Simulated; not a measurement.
## Relaxing SrCd₂As₂

Computed with DFT PBE, scalar-relativistic, plane waves, PAW.

The start is a database structure of SrCd₂As₂, space group P-3m1 (No. 164).

Input of the last, converged step (default PAW datasets):

```yaml
crystal:
  lattice:
    - [4.4829694236, 0.0, 0.0]
    - [-2.2414847118, 3.8823654053, 0.0]
    - [0.0, 0.0, 7.45633266]
  atoms:
    - { symbol: Sr, position: [0.0, 0.0, 0.0] }
    - { symbol: Cd, position: [0.33333333, 0.66666667, 0.63181685] }
    - { symbol: Cd, position: [0.66666667, 0.33333333, 0.36818315] }
    - { symbol: As, position: [0.66666667, 0.33333333, 0.74913533] }
    - { symbol: As, position: [0.33333333, 0.66666667, 0.25086467] }
basis:
  ecutwfc: 420
kpoints:
  mp_grid: { grid: [12, 12, 6] }
hamiltonian:
  xc: pbe
scf:
  occupations: { method: gaussian, width: 0.01 }
output:
  forces: true
  stress: true
  eigenvalues: true
relax:
  adjacent_minimum: "off"
  f_tol: 0.01
  max_steps: 80
  cell: { stress_tol: 0.05 }
```

Launched as:

```bash
dft run input.yaml --threads 1 --pin off --max-ram 2560MiB --backend cpu --events-out ev --progress --plain --runs-dir out
```

Time: 3.6 min on 1 thread of Arm Neoverse V1 (shared host), peak memory 0.7 GiB.

End of the output:

```
SCF converged after 6 iterations
Free energy (F): -29768.586607 eV
Harris-Foulkes:  -29768.586607 eV  (|F-HF|=5.09e-11)
Internal energy: -29768.586607 eV  (E = F + TS)
E sigma→0 (E₀):  -29768.586607 eV
Fermi energy:    9.800430 eV
--- Per-component energies (eV) ---
  E_band       = -1506.552161
  E_kinetic    = 1460.476673
  E_local      = -12300.794996  (includes V_loc(G=0)·N_el)
  E_nonlocal   = -1073.584381
  E_hartree    = 5914.001248
  E_xc         = -685.889416
  E_vxc        = -764.789782  (∫ρ·V_xc dr)
  E_paw        = -14530.898611  (= ΣΔE_a)
  E_vpaw       = -655.861861  (= ΣTr[D̂ρ^β])
  E_aug_tail   = 0.000039  (compensation charges beyond the density's cutoff)
  E_ewald      = -8551.897163
  E_smearing   =  0.000000  (= −TS)
  E_closure    =  0.000000  (closes the sum)
  Σ components = -29768.586607   (vs F -29768.586607, Δ=0.00e0)
--- Forces (eV/Å), atoms counted from 1 ---
  atom   1  Sr     0.00000000     0.00000000     0.00000000
  atom   2  Cd     0.00000000     0.00000000    -0.00443968
  atom   3  Cd     0.00000000     0.00000000     0.00443968
  atom   4  As     0.00000000     0.00000000     0.00142428
  atom   5  As     0.00000000     0.00000000    -0.00142428
  max |Σ_I F_I| component: 1.85e-17 eV/Å
--- Stress (GPa, compression-positive) ---
       -0.005253       0.000000       0.000000
        0.000000      -0.005253       0.000000
        0.000000       0.000000      -0.035435
  P = ⅓ Tr σ = -0.0153 GPa (-0.153 kbar)
--- Relaxed structure (4 steps of the walk, 4 accepted, 1 SCFs on fresh bases) ---
  F+E_penalty+E_count = -29768.58660682 eV   max|allowed force component| = 4.440e-3 eV/Å   (the final SCF, on the basis selected at the relaxed cell)
  cell:  # Å, volume = 132.2145 Å³
    - [4.515396, 0.000000, 0.000000]
    - [-2.257698, 3.910448, 0.000000]
    - [0.000000, 0.000000, 7.487843]
  atoms:
    - { symbol: Sr, position: [0.000000, 0.000000, 0.000000] }
    - { symbol: Cd, position: [0.333333, 0.666667, 0.632634] }
    - { symbol: Cd, position: [0.666667, 0.333333, 0.367366] }
    - { symbol: As, position: [0.666667, 0.333333, 0.750267] }
    - { symbol: As, position: [0.333333, 0.666667, 0.249733] }
```

Absolute energies hang on the potentials; compare differences alone.

The result has space group P-3m1 (No. 164). Sr is coordinated by 6 As at 3.21 Å and 6 Cd at 3.79 Å (next Sr at 4.52 Å); Cd has 4 As at 2.75–2.87 Å and 3 Cd at 3.28 Å (next Sr at 3.79 Å); around As lie 4 Cd at 2.75–2.87 Å and 3 Sr at 3.21 Å.

Against the elements it lies at -0.638 eV/atom. The zero of energy is the elements' standard structures at the same level; no fitted shifts are applied.

A structure relaxed within its symmetry needn't be a true minimum.